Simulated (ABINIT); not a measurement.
Write the native input for ABINIT 10.8.3 (patched build) that does the following.

```yaml
Task: equation of state
Functional: PBE
Potentials_or_basis: JTH PAW PBE v2.0
Cutoff: 599 eV
k_mesh: 7 × 7 × 7
Occupations: fermi-dirac, width 0.05 eV
Spin: no spin polarisation
Fine-grid_cutoff: 1197.3 eV
Exchange_and_correlation_inside_the_PAW_spheres: full angular mesh (pawxcdev 0, this build's default; the released program takes 1)
```

Crystal: Sn2Pt.

```
Pt Sn
1.0
     0.00000    3.21250    3.21250
     3.21250    0.00000    3.21250
     3.21250    3.21250    0.00000
Pt Sn
1 2
Direct
  0.00000 0.00000 0.00000
  0.75000 0.75000 0.75000
  0.25000 0.25000 0.25000
```

One way to write it, as run:

run.abi

```
# Datasets: one volume each
ndtset 7
getwfk -1
scalecart1 3*0.9795861087
scalecart2 3*0.9864848297
scalecart3 3*0.9932883884
scalecart4 3*1.0000000000
scalecart5 3*1.0066227096
scalecart6 3*1.0131594038
scalecart7 3*1.0196128224

# Pseudopotentials
pp_dirpath "./"
pseudos "Pt.GGA_PBE-JTH.xml, Sn.GGA_PBE-JTH.xml"

# Structure
acell 4.5431610691 4.5431610691 4.5431610691 Angstrom
rprim
     0.0000000000     0.7071067812     0.7071067812
     0.7071067812     0.0000000000     0.7071067812
     0.7071067812     0.7071067812     0.0000000000
ntypat 2
znucl 78 50
natom 3
typat 1 2 2
xred
     0.0000000000     0.0000000000     0.0000000000
     0.7500000000     0.7500000000     0.7500000000
     0.2500000000     0.2500000000     0.2500000000

# Plane-wave basis
ecut 22.0
pawecutdg 44.0

# k points
kptopt 1
ngkpt 7 7 7
nshiftk 1
shiftk 0.0 0.0 0.0

# Exchange and correlation
ixc 11

# Bands and occupations
nband 23
occopt 3
tsmear 0.05 eV

# SCF cycle
nstep 100
tolvrs 1.0e-9

# Output
iomode 3
prtwf 1
prtden 0
prteig 0
prtebands 0
enunit 2
```

Potentials or basis: JTH PAW PBE v2.0.

Launch:

```bash
$ abinit run.abi > log 2>&1
```

Results of the run:

| Quantity | Value |
| --- | --- |
| Equilibrium volume | 23.41 Å³/atom (rough: see the caveat) |
| Bulk modulus | 98 GPa (rough) |

Caveat: pressures at fixed basis lie under the slope of the energies; the minimum lies near or beyond the end of the volumes run.

Wall time 6.5 min on 1 thread of Arm Neoverse V1, on a shared host, peak memory 0.19 GiB.
